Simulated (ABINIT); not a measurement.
# TaN (Fm-3m) in ABINIT: relaxation of cell and atoms with PBEsol

Aim: the relaxation of cell and atoms of TaN with PBEsol.

Program: ABINIT 10.8.3 (patched build). These are calculated values, not measurements. Logs are shortened: lines on timing, memory, paths and dates and some standing lists are left out, and cuts for length are marked. The log counts tension as positive stress, the text compression.

**1. Starting point**

It takes space group Fm-3m (No. 225, cubic). The conventional cell has a = 4.423 Å, b = 4.423 Å, c = 4.423 Å, α = 90.00°, β = 90.00°, γ = 90.00°. Ta (site symmetry m-3m) is surrounded by 6 N at 2.21 Å. N (site symmetry m-3m) has 6 Ta at 2.21 Å as nearest neighbours.

The cell comes from a database or a generator and needn't be the stable form of this composition.

**2. Relaxation of cell and atoms, PBEsol, target pressure 20 GPa, at which the enthalpy is minimised**

run.abi

```
# Pseudopotentials
pp_dirpath "./"
pseudos "Ta.GGA_PBE-JTH.xml, N.GGA_PBE-JTH.xml"

# Structure
acell 5.9097083415 5.9097083415 5.9097083415
rprim
     0.0000000000     0.7071067812     0.7071067812
     0.7071067812     0.0000000000     0.7071067812
     0.7071067812     0.7071067812     0.0000000000
ntypat 2
znucl 73 7
natom 2
typat 1 2
xred
     0.5000000000     0.5000000000     0.5000000000
     0.0000000000     0.0000000000     0.0000000000
chkprim 0
chksymtnons 0
tolsym 1.0e-6

# Plane-wave basis
ecut 26.0
pawecutdg 48.0
pawxcdev 0

# k points
kptopt 1
ngkpt 10 10 10
nshiftk 1
shiftk 0.0 0.0 0.0

# Exchange and correlation
ixc -116133

# Bands and occupations
nband 13
occopt 3
tsmear 0.00183747

# SCF cycle
nstep 100
tolvrs 1.0e-9

# Output
iomode 3
prtwf 0
prtden 0
prteig 0
prtebands 0
enunit 1

# Relaxation
ionmov 2
ntime 60
tolmxf 0.0005
optcell 2
dilatmx 1.08
ecutsm 0.5
strtarget 3*-6.797862e-04 3*0.0
```

Potentials or basis: JTH PAW PBE v2.0.

The run is started by

```bash
$ abinit run.abi > log 2>&1
```

run.abo:

```text
.Version 10.8.3 of ABINIT
 Symmetries : space group Fm -3 m (#225); Bravais cF (face-center cubic)
================================================================================
 Values of the parameters that define the memory need of the present run
     intxc =       0    ionmov =       2      iscf =      17    lmnmax =      18
     lnmax =       6     mgfft =      30  mpssoang =       3    mqgrid =    3001
     natom =       2  nloc_mem =       2    nspden =       1   nspinor =       1
    nsppol =       1      nsym =      48    n1xccc =       1    ntypat =       2
    occopt =       3   xclevel =       2
       mpw =        1191          nfft =       27000          nkpt =          47
 PAW method is used; the additional fine FFT grid is defined by:
   mgfftf=        40    nfftf =     64000
================================================================================
================================================================================

--------------------------------------------------------------------------------
------------- Echo of variables that govern the present computation ------------
--------------------------------------------------------------------------------
 -outvars: echo values of preprocessed input variables --------
            acell      5.9097083415E+00  5.9097083415E+00  5.9097083415E+00 Bohr
              amu      1.80947900E+02  1.40067400E+01
          chkprim           0
      chksymtnons           0
          dilatmx      1.08000000E+00
             ecut      2.60000000E+01 Hartree
           ecutsm      5.00000000E-01 Hartree
           enunit           1
           ionmov           2
              ixc     -116133
         kptrlatt       10    0    0      0   10    0      0    0   10
          kptrlen      5.90970834E+01
            natom           2
            nband          13
            ngfft          30      30      30
          ngfftdg          40      40      40
             nkpt          47
            nstep         100
             nsym          48
            ntime          60
           ntypat           2
           occopt           3
          optcell           2
        pawecutdg      4.80000000E+01 Hartree
         pawxcdev           0
           prtden           0
        prtebands           0
           prteig           0
            prtwf           0
            rprim      0.0000000000E+00  7.0710678120E-01  7.0710678120E-01
                       7.0710678120E-01  0.0000000000E+00  7.0710678120E-01
                       7.0710678120E-01  7.0710678120E-01  0.0000000000E+00
          spgroup         225
        strtarget     -6.79786200E-04 -6.79786200E-04 -6.79786200E-04
                       0.00000000E+00  0.00000000E+00  0.00000000E+00
           tolmxf      5.00000000E-04
           tolsym      1.00000000E-06
           tolvrs      1.00000000E-09
           tsmear      1.83747000E-03 Hartree
            typat      1  2
           useylm           1
           xangst      2.2113229986E+00  2.2113229986E+00  2.2113229986E+00
                       0.0000000000E+00  0.0000000000E+00  0.0000000000E+00
            xcart      4.1787948432E+00  4.1787948432E+00  4.1787948432E+00
                       0.0000000000E+00  0.0000000000E+00  0.0000000000E+00
             xred      5.0000000000E-01  5.0000000000E-01  5.0000000000E-01
                       0.0000000000E+00  0.0000000000E+00  0.0000000000E+00
            znucl       73.00000    7.00000

================================================================================

 chkinp: Checking input parameters for consistency.

================================================================================
== DATASET  1 ==================================================================

--- !DatasetInfo
iteration_state: {dtset: 1, }
dimensions: {natom: 2, nkpt: 47, mband: 13, nsppol: 1, nspinor: 1, nspden: 1, mpw: 1191, }
cutoff_energies: {ecut:  26.0, pawecutdg:  48.0, }
electrons: {nelect:   1.80000000E+01, charge:   0.00000000E+00, occopt:   3.00000000E+00, tsmear:   1.83747000E-03, }
meta: {optdriver: 0, ionmov: 2, optcell: 2, iscf: 17, paral_kgb: 0, }
...

 Real(R)+Recip(G) space primitive vectors, cartesian coordinates (Bohr,Bohr^-1):
 R(1)=  0.0000000  4.1787948  4.1787948  G(1)= -0.1196517  0.1196517  0.1196517
 R(2)=  4.1787948  0.0000000  4.1787948  G(2)=  0.1196517 -0.1196517  0.1196517
 R(3)=  4.1787948  4.1787948  0.0000000  G(3)=  0.1196517  0.1196517 -0.1196517
 Unit cell volume ucvol=  1.4594296E+02 bohr^3
 Angles (23,13,12)=  6.00000000E+01  6.00000000E+01  6.00000000E+01 degrees

 Coarse grid specifications (used for wave-functions):

 getcut: wavevector=  0.0000  0.0000  0.0000  ngfft=  30  30  30
[... 319 lines left out ...]
  4.06939627259696E+00  0.00000000000000E+00  4.06939627259696E+00
  4.06939627259696E+00  4.06939627259696E+00  0.00000000000000E+00
 Unitary Cell Volume (ucvol) [Bohr^3]=  1.34778290795975E+02
 Angles (23,13,12)= [degrees]
  6.00000000000000E+01  6.00000000000000E+01  6.00000000000000E+01
 Lengths [Bohr]
  5.75499539937714E+00  5.75499539937715E+00  5.75499539937714E+00
 Stress tensor in cartesian coordinates (strten) [Ha/bohr^3]
 -6.57976009735786E-04  0.00000000000000E+00  0.00000000000000E+00
  0.00000000000000E+00 -6.57976009735800E-04  0.00000000000000E+00
  0.00000000000000E+00  0.00000000000000E+00 -6.57976009735758E-04
 Total energy (etotal) [Ha]= -6.90961004107931E+01

 Difference of energy with previous step (new-old):
           Absolute (Ha)=-1.51061E-03
           Relative     =-2.18627E-05

--- Iteration: ( 4/60) Internal Cycle: (1/1)
--------------------------------------------------------------------------------

---SELF-CONSISTENT-FIELD CONVERGENCE--------------------------------------------
[... 74 lines left out ...]
  0.00000000000000E+00  4.06746670951913E+00  4.06746670951913E+00
  4.06746670951913E+00  0.00000000000000E+00  4.06746670951913E+00
  4.06746670951913E+00  4.06746670951913E+00  0.00000000000000E+00
 Unitary Cell Volume (ucvol) [Bohr^3]=  1.34586660463397E+02
 Angles (23,13,12)= [degrees]
  6.00000000000000E+01  6.00000000000000E+01  6.00000000000000E+01
 Lengths [Bohr]
  5.75226658510303E+00  5.75226658510303E+00  5.75226658510303E+00
 Stress tensor in cartesian coordinates (strten) [Ha/bohr^3]
 -6.79154871903592E-04  0.00000000000000E+00  0.00000000000000E+00
  0.00000000000000E+00 -6.79154871903537E-04  0.00000000000000E+00
  0.00000000000000E+00  0.00000000000000E+00 -6.79154871903523E-04
 Total energy (etotal) [Ha]= -6.90959714771333E+01

 Difference of energy with previous step (new-old):
           Absolute (Ha)= 1.28934E-04
           Relative     = 1.86601E-06

 At Broyd/MD step   4, gradients are converged :
  max grad (force/stress) = 6.3133E-05 < tolmxf= 5.0000E-04 ha/bohr (free atoms)

================================================================================

 ----iterations are completed or convergence reached----

 Mean square residual over all n,k,spin=   38.872E-11; max=  12.381E-08
 reduced coordinates (array xred) for    2 atoms
       0.500000000000      0.500000000000      0.500000000000
       0.000000000000      0.000000000000      0.000000000000
 rms dE/dt=  0.0000E+00; max dE/dt=  0.0000E+00; dE/dt below (all hartree)
    1       0.000000000000      0.000000000000      0.000000000000
    2       0.000000000000      0.000000000000      0.000000000000

 cartesian coordinates (angstrom) at end:
    1      2.15241068732392     2.15241068732392     2.15241068732392
    2      0.00000000000000     0.00000000000000     0.00000000000000

 cartesian forces (hartree/bohr) at end:
    1     -0.00000000000000    -0.00000000000000    -0.00000000000000
    2     -0.00000000000000    -0.00000000000000    -0.00000000000000
 frms,max,avg= 0.0000000E+00 0.0000000E+00   0.000E+00  0.000E+00  0.000E+00 h/b

 cartesian forces (eV/Angstrom) at end:
    1     -0.00000000000000    -0.00000000000000    -0.00000000000000
    2     -0.00000000000000    -0.00000000000000    -0.00000000000000
 frms,max,avg= 0.0000000E+00 0.0000000E+00   0.000E+00  0.000E+00  0.000E+00 e/A
 length scales=  5.752266585103  5.752266585103  5.752266585103 bohr
              =  3.043968385810  3.043968385810  3.043968385810 angstroms
 Fermi (or HOMO) energy (eV) =   6.62291   Average Vxc (eV)= -13.90425
 Eigenvalues (   eV  ) for nkpt=  47  k points:
 kpt#   1, nband= 13, wtk=  0.00100, kpt=  0.0000  0.0000  0.0000 (reduced coord)
 -62.81950  -29.00523  -29.00523  -29.00523  -12.70569    2.63528    2.63528    2.63528
   4.27833    4.27833    4.27833    6.63550    6.63550
 prteigrs : prtvol=0 or 1, do not print more k-points.

--- !EnergyTerms
iteration_state     : {dtset: 1, itime: 4, icycle: 1, }
comment             : Components of total free energy in Hartree
kinetic             :  1.22341123414731E+01
hartree             :  7.56576502011352E+00
xc                  : -1.09019813087567E+01
Ewald energy        : -6.33765800095599E+01
psp_core            :  1.06997502238648E+01
local_psp           : -1.00965446930418E+01
PAW spherical_terms : -1.52202855940633E+01
internal            : -6.90957640199703E+01
'-kT*entropy'       : -2.03828189057144E-04
total_energy        : -6.90959678481594E+01
total_energy_eV     : -1.88019706915615E+03
...

--- !EnergyTermsDC
iteration_state     : {dtset: 1, itime: 4, icycle: 1, }
comment             : '"Double-counting" decomposition of free energy'
band_energy         : -1.17105353675810E+01
Ewald energy        : -6.33765800095599E+01
psp_core            :  1.06997502238648E+01
xc_dc               : -1.10823375442234E+01
PAW spherical_terms :  6.37393504855522E+00
internal            : -6.90957676489443E+01
'-kT*entropy'       : -2.03828189057144E-04
total_energy_dc     : -6.90959714771334E+01
total_energy_dc_eV  : -1.88019716790556E+03
...

--- !EnergyTermsWithPAWCore
iteration_state     : {dtset: 1, itime: 4, icycle: 1, }
comment             : 'Components of total free energy, including PAW core contributions'
Total energy        : -1.56549670230120E+04
Total energy DC     : -1.56549670266410E+04
Total energy (eV)   : -4.25993354331276E+05
Total energy DC (eV): -4.25993354430026E+05
...

 Cartesian components of stress tensor (hartree/bohr^3)
  sigma(1 1)= -6.79154872E-04  sigma(3 2)=  0.00000000E+00
  sigma(2 2)= -6.79154872E-04  sigma(3 1)=  0.00000000E+00
  sigma(3 3)= -6.79154872E-04  sigma(2 1)=  0.00000000E+00

-Cartesian components of stress tensor (GPa)         [Pressure=  1.9981E+01 GPa]
- sigma(1 1)= -1.99814262E+01  sigma(3 2)=  0.00000000E+00
- sigma(2 2)= -1.99814262E+01  sigma(3 1)=  0.00000000E+00
- sigma(3 3)= -1.99814262E+01  sigma(2 1)=  0.00000000E+00

== END DATASET(S) ==============================================================
================================================================================

 -outvars: echo values of variables after computation  --------
            acell      5.7522665851E+00  5.7522665851E+00  5.7522665851E+00 Bohr
           etotal     -6.9095971477E+01
            fcart     -0.0000000000E+00 -0.0000000000E+00 -0.0000000000E+00
                      -0.0000000000E+00 -0.0000000000E+00 -0.0000000000E+00
            rprim      0.0000000000E+00  7.0710678119E-01  7.0710678119E-01
                       7.0710678119E-01  0.0000000000E+00  7.0710678119E-01
                       7.0710678119E-01  7.0710678119E-01  0.0000000000E+00
           strten     -6.7915487190E-04 -6.7915487190E-04 -6.7915487190E-04
                       0.0000000000E+00  0.0000000000E+00  0.0000000000E+00
           xangst      2.1524106873E+00  2.1524106873E+00  2.1524106873E+00
                       0.0000000000E+00  0.0000000000E+00  0.0000000000E+00
             xred      5.0000000000E-01  5.0000000000E-01  5.0000000000E-01
                       0.0000000000E+00  0.0000000000E+00  0.0000000000E+00
 Calculation completed.
```

Run time: 87 s. Hardware: 1 thread of Intel Xeon 6975P-C (Granite Rapids), shared host; peak memory 0.13 GiB.

Results:

```yaml
Free_energy: -1880.1972 eV
Relaxed_volume: 9.97 Å³/atom
Relaxed_cell: a = 3.044 Å, b = 3.044 Å, c = 3.044 Å, α = 60.00°, β = 60.00°, γ = 60.00°
Space_group_after_relaxing_to_0.05_Å: Fm-3m (No. 225)
Energy_change_on_relaxing_the_enthalpy_is_what_falls: +19.6 meV/atom
Ionic_steps: 4
Pressure_after_relaxing: 20.0 GPa
Band_gap_on_the_k_mesh: none (metal or under the smearing width)
Valence_electrons_inside_the_program's_atomic_spheres: Ta 10.93; N 2.61
```

Step by step:
| step | energy change (eV) | largest force (eV/Å) | pressure (GPa) | volume (Å³) |
| --- | --- | --- | --- | --- |
| 1 | 0.0000 | 0.0000 | -10.33 | 21.63 |
| 2 | 0.0768 | 0.0000 | 26.04 | 19.68 |
| 3 | 0.0357 | 0.0000 | 19.36 | 19.97 |
| 4 | 0.0392 | 0.0000 | 19.98 | 19.94 |

Final structure:
```xyz
2
Lattice="0.0000 2.1524 2.1524 2.1524 0.0000 2.1524 2.1524 2.1524 0.0000" Properties=species:S:1:pos:R:3 pbc="T T T"
Ta    2.1524    2.1524    2.1524
N     0.0000    0.0000    0.0000
```

Levels at points of the mesh, in eV from the Fermi level:
| k point | band 5 | band 6 | band 7 | band 8 | band 9 | band 10 | band 11 | band 12 | band 13 |
| --- | --- | --- | --- | --- | --- | --- | --- | --- | --- |
| (0.00, 0.00, 0.00) | -19.33 | -3.99 | -3.99 | -3.99 | -2.34 | -2.34 | -2.34 | 0.01 | 0.01 |
| (0.50, 0.00, 0.00) | -15.88 | -10.95 | -8.07 | -8.07 | 2.09 | 2.09 | 2.20 | 3.98 | 8.24 |
| (0.50, 0.50, 0.00) | -18.06 | -6.77 | -5.98 | -4.77 | -4.77 | 2.28 | 3.91 | 3.91 | 5.25 |

Caveat: the PAW data sets were made with another functional, which shifts forces and pressure a little.

**3. For comparison**

An earlier run on the cell as given: functional PBE; potentials or basis JTH PAW PBE v2.0; cutoff 707 eV; k mesh 10 × 10 × 10; occupations fermi-dirac, width 0.05 eV; no spin polarisation.

- Pressure: -1.6 GPa
- Band gap on the k mesh: none (metal or under the smearing width)
- Valence electrons inside the program's atomic spheres: Ta 10.70; N 2.54
